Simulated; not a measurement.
# BAs: Fermi surface or band edges

Aim: solve BAs self-consistently, get levels and band slopes on a dense mesh, and map the Fermi surface or, if there is a gap, the valleys at its edges.

Program: an electronic-structure code. Level of theory: DFT PBE, scalar-relativistic, plane waves, PAW; levels and slopes on a dense k mesh at the converged density. These are calculated values, not measurements.

**Experimental background.**

“Basic Physical Properties of Cubic Boron Arsenide”, 2019, arxiv:1911.11281 reports, for a bulk crystal of BAs at 300 K: band gap 1.82 eV (indirect).

The results are compared with them further down.

### Step 1. Starting point

It takes space group F-43m (No. 216, cubic). The conventional cell has a = 4.777 Å, b = 4.777 Å, c = 4.777 Å, α = 90.00°, β = 90.00°, γ = 90.00°. B (site symmetry -43m) has 4 As at 2.07 Å as nearest neighbours. As (site symmetry -43m) has 4 B at 2.07 Å as nearest neighbours.

Structure file:

```xyz
2
Lattice="0.0000 2.3885 2.3885 2.3885 0.0000 2.3885 2.3885 2.3885 0.0000" Properties=species:S:1:pos:R:3 pbc="T T T"
B     0.0000    0.0000    0.0000
As    3.5827    3.5827    3.5827
```

The structure comes from the Crystallography Open Database and is not relaxed.

### Step 2. The run

input.yaml

```yaml
crystal:
  lattice:
    - [0.0, 2.3885, 2.3885]
    - [2.3885, 0.0, 2.3885]
    - [2.3885, 2.3885, 0.0]
  atoms:
    - { symbol: B, position: [0.0, 0.0, 0.0] }
    - { symbol: As, position: [0.75, 0.75, 0.75] }
basis:
  ecutwfc: 420
kpoints:
  mp_grid: { grid: [14, 14, 14] }
hamiltonian:
  xc: pbe
scf:
  occupations: { method: gaussian, width: 0.05 }
output:
  forces: true
  eigenvalues: true
  eigenstates:
    nscf_kmesh: { grid: [34, 34, 34] }
    top_band: c6
    de_dk: true
    localisation: true
  stress: true
checkpoint:
  write: ck
  compress: false
  write_wavefunctions: false
  write_every: 100000
```

Run with:

```console
$ dft run input.yaml --threads 1 --pin off --max-ram 3072MiB --backend cpu --events-out ev --progress --plain --runs-dir out
```

The program printed:

```text
Warning: RAYON_NUM_THREADS=1 ignored (pool sized by the plan → 1); use --threads N
Engine: dft, aarch64-unknown-linux-gnu
Pseudopotentials: kind: paw
Pseudopotential: B, paw, valence charge 3, recommended cutoff 420 eV (normal), B.paw
Pseudopotential: As, paw, valence charge 15, recommended cutoff 420 eV (normal), As.paw
Functional definition: PBE
  parameter kappa = 0.804
  parameter beta = 0.06672455060314922
  exchange = pbe_x(kappa = kappa, mu = beta*pi^2/3)
  correlation = pbe_c(beta = beta)
Crystal: 2 atoms, lattice volume = 27.252 Å³
Basis set: ecut = 420 eV, 531 PW (Γ), exchange–correlation on 48×48×48 points (8 copies of the dense FFT grid, shifted against one another)
Bands: 13, of which v1, the nominal top of the filled ones, is band 9 counted from 1 (8 counted from 0)
Symmetry: 24 space group operations
Space group: F-43m (ITA 216), of the structure as read, at distance tolerance 3.0e-5 Å
k-points: 104 of 2744 (time reversal used)
Non-local potential: B, projectors of the file, l = 0: 2, l = 1: 2, l = 2: 1
Non-local potential: As, projectors of the file, l = 0: 2, l = 1: 2, l = 2: 3, l = 3: 1
PAW form: soft (Blöchl's): semilocal exchange-correlation on the pseudo side does not see the compensation charge
PAW one-centre angular grid: B, 110 points (default); XC on 64 Gauss nodes
PAW one-centre angular grid: As, 590 points (default); XC on 64 Gauss nodes
Initial density: superposition of atomic densities (neutral atoms: chi_scale 0, normalization atom), corrected by the library's trained network
Initial wavefunctions: pseudopotential atomic-orbital guess
Functional: x = pbe(κ = 0.804, μ = 0.2195149727645171), c = pbe(β = 0.06672455060314922)
SCF iter   1: F=—  HF=-5012.100536 eV  |F-HF|=—  |Δ(HF+E_count)|=         —  Δρ=8.01e-4  dr2=1.05e-4  ethr=1.77e-3  ⟨swp⟩=5.5  Hψ=7718  notcnv=0
preconditioner: auto → none  [insulator: Δε(μ)=1.207 eV  Ē_g=12.414 eV  σ=0.050 eV  W_gap=1.00  n_scr=8 (ndim 8)  ℏωp=20.1 eV  f_vac=0.001  D(μ)=0.00/eV (n_scr^D=0)  ε∞_Penn≈3.6]
SCF iter   2: F=—  HF=-5012.100587 eV  |F-HF|=—  |Δ(HF+E_count)|=   5.02e-5  Δρ=4.44e-4  dr2=3.30e-5  ethr=5.86e-7  ⟨swp⟩=2.8  Hψ=3229  notcnv=0
SCF iter   3: F=—  HF=-5012.100611 eV  |F-HF|=—  |Δ(HF+E_count)|=   2.47e-5  Δρ=2.46e-4  dr2=5.44e-6  ethr=1.83e-7  ⟨swp⟩=2.3  Hψ=2140  notcnv=0
SCF iter   4: F=—  HF=-5012.100636 eV  |F-HF|=—  |Δ(HF+E_count)|=   2.46e-5  Δρ=4.91e-5  dr2=8.67e-7  ethr=3.02e-8  ⟨swp⟩=2.3  Hψ=2283  notcnv=0
SCF iter   5: F=—  HF=-5012.100636 eV  |F-HF|=—  |Δ(HF+E_count)|=   2.50e-7  Δρ=1.06e-5  dr2=3.72e-8  ethr=4.82e-9  ⟨swp⟩=2.0  Hψ=2278  notcnv=0
SCF iter   6: F=—  HF=-5012.100636 eV  |F-HF|=—  |Δ(HF+E_count)|=   2.18e-9  Δρ=4.81e-6  dr2=6.58e-9  ethr=2.07e-10  ⟨swp⟩=2.1  Hψ=1601  notcnv=0
SCF iter   7: F=—  HF=-5012.100636 eV  |F-HF|=—  |Δ(HF+E_count)|=   4.04e-9  Δρ=4.40e-7  dr2=5.57e-11  ethr=3.66e-11  ⟨swp⟩=2.0  Hψ=2282  notcnv=0
SCF iter   8: F=-5012.100636 eV  HF=-5012.100636 eV  |F-HF|=1.82e-12  |Δ(HF+E_count)|=  2.73e-11  Δρ=2.51e-8  dr2=1.28e-13  ethr=1.00e-12  ⟨swp⟩=5.0  Hψ=5406  notcnv=0
SCF 1 converged in 8 iterations: F = -5012.100636 eV  dr2 = 1.28e-13
NSCF: frozen V_eff on 1059 k-points
SCF converged after 8 iterations
Free energy (F): -5012.100636 eV
Harris-Foulkes:  -5012.100636 eV  (|F-HF|=1.82e-12)
Internal energy: -5012.100636 eV  (E = F + TS)
E sigma→0 (E₀):  -5012.100636 eV
Fermi energy:    11.727788 eV
--- Per-component energies (eV) ---
  E_band       = -210.288575
  E_kinetic    = 152.074860
  E_local      = -1693.911874  (includes V_loc(G=0)·N_el)
  E_nonlocal   = -657.790010
  E_hartree    = 940.029536
  E_xc         = -111.431483
  E_vxc        = -117.663145  (∫ρ·V_xc dr)
  E_paw        = -1915.296676  (= ΣΔE_a)
  E_vpaw       = 226.942504  (= ΣTr[D̂ρ^β])
  E_aug_tail   = 0.000007  (compensation charges beyond the density's cutoff)
  E_ewald      = -1725.774997
  E_smearing   = -0.000000  (= −TS)
  E_closure    = -0.000000  (closes the sum)
  Σ components = -5012.100636   (vs F -5012.100636, Δ=0.00e0)
--- Forces (eV/Å), atoms counted from 1 ---
  atom   1  B     -0.00000000    -0.00000000    -0.00000000
  atom   2  As    -0.00000000     0.00000000     0.00000000
  max |Σ_I F_I| component: 5.92e-16 eV/Å
--- Stress (GPa, compression-positive) ---
        2.770634       0.000000       0.000000
        0.000000       2.770634       0.000000
       -0.000000       0.000000       2.770634
  P = ⅓ Tr σ = 2.7706 GPa (27.706 kbar)
--- Band table (eV; the first three rows and the last of 104) ---
  k-point 0: bands = ["-24.6851", "-24.6851", "-24.6851", "-24.6628", "-24.6628", "-4.2777", "11.1256", "11.1256", "11.1256", "14.4067", "14.4067", "14.4067", "15.7991"]
  k-point 1: bands = ["-24.6850", "-24.6847", "-24.6847", "-24.6628", "-24.6628", "-4.1938", "10.3248", "10.9606", "10.9606", "14.5440", "14.6238", "14.6238", "16.2686"]
  k-point 2: bands = ["-24.6845", "-24.6837", "-24.6837", "-24.6627", "-24.6627", "-3.9439", "8.7406", "10.5850", "10.5850", "14.4854", "15.1176", "15.1176", "17.3773"]
  k-point 103: bands = ["-24.6828", "-24.6769", "-24.6695", "-24.6657", "-24.6595", "0.0549", "3.0430", "5.7120", "5.9850", "15.9614", "16.3731", "18.6317", "18.6653"]
--- Fermi surface from the table of eigenstates not read: on its mesh, or on one of the eight of every second point, the electrons fill whole bands (an insulator's do; a metal wants a denser output.eigenstates.nscf_kmesh) ---
```

Wall time 33 s (1 thread of Arm Neoverse V1, shared host); peak memory 0.46 GiB.

The time includes the short passes below, which read the saved density.

### Step 3. What the table of eigenstates holds

Levels at named points, in eV from the valence-band top, on the 34×34×34 mesh:

```tsv
band	Γ	X	L	lowest	highest
7	0.00	-8.52	-8.78	-8.78	0.00
8	0.00	-4.08	-1.82	-6.08	0.00
9	0.00	-4.08	-1.82	-5.18	0.00
10	3.28	1.44	2.69	1.19	5.19
11	3.28	1.45	4.79	1.45	7.49
```

### Step 4. Curvature at the band extrema

A second pass solves small stars of points around each extremum from the saved density; its log was not kept.

input.yaml

```yaml
crystal:
  lattice:
    - [0.0, 2.3885, 2.3885]
    - [2.3885, 0.0, 2.3885]
    - [2.3885, 2.3885, 0.0]
  atoms:
    - { symbol: B, position: [0.0, 0.0, 0.0] }
    - { symbol: As, position: [0.75, 0.75, 0.75] }
basis:
  ecutwfc: 420
kpoints:
  mp_grid: { grid: [14, 14, 14] }
hamiltonian:
  xc: pbe
scf:
  occupations: { method: gaussian, width: 0.05 }
checkpoint:
  read: start.run
  post_process_only: true
output:
  eigenstates:
    kpoints:
      - [0.0, 0.0, 0.0]
      - [0.0, 0.0045617, 0.0045617]
      - [0.0, -0.0045617, -0.0045617]
      - [0.0045617, 0.0, 0.0045617]
      - [-0.0045617, 0.0, -0.0045617]
      - [0.0045617, 0.0045617, 0.0]
      - [-0.0045617, -0.0045617, 0.0]
      - [0.0, 0.3988379, 0.3988379]
      - [0.0, 0.4033996, 0.4033996]
      - [0.0, 0.3942762, 0.3942762]
      - [0.0045617, 0.3988379, 0.4033996]
      - [-0.0045617, 0.3988379, 0.3942762]
      - [0.0045617, 0.4033996, 0.3988379]
      - [-0.0045617, 0.3942762, 0.3988379]
    top_band: c6
    de_dk: true
```

Valence band: one maximum at Γ, three bands meeting there, with masses along x of 0.22 and 0.23 mₑ.

Conduction band: six equivalent minima on the Γ–X line, principal masses 0.21, 0.21 and 1.10 mₑ.

### Step 5. Results

| quantity | value |
| --- | --- |
| gap | 1.18 eV, indirect |
| valence top | one maximum at Γ, three bands meeting there, with masses along x of 0.22 and 0.23 mₑ |
| conduction bottom | six equivalent minima on the Γ–X line, principal masses 0.21, 0.21 and 1.10 mₑ |

What this shows: The gap is indirect, 1.18 eV at this level of theory (semilocal functionals give gaps that are too small). A measured gap of BAs is 1.82 eV (indirect; 300 K; “Basic Physical Properties of Cubic Boron Arsenide”, 2019, arxiv:1911.11281); the calculated 1.18 eV misses it by -0.64 eV. The geometry is not relaxed, and temperature is missing. Spin-orbit coupling, left out here, would split the bands that meet at an edge and change their masses.
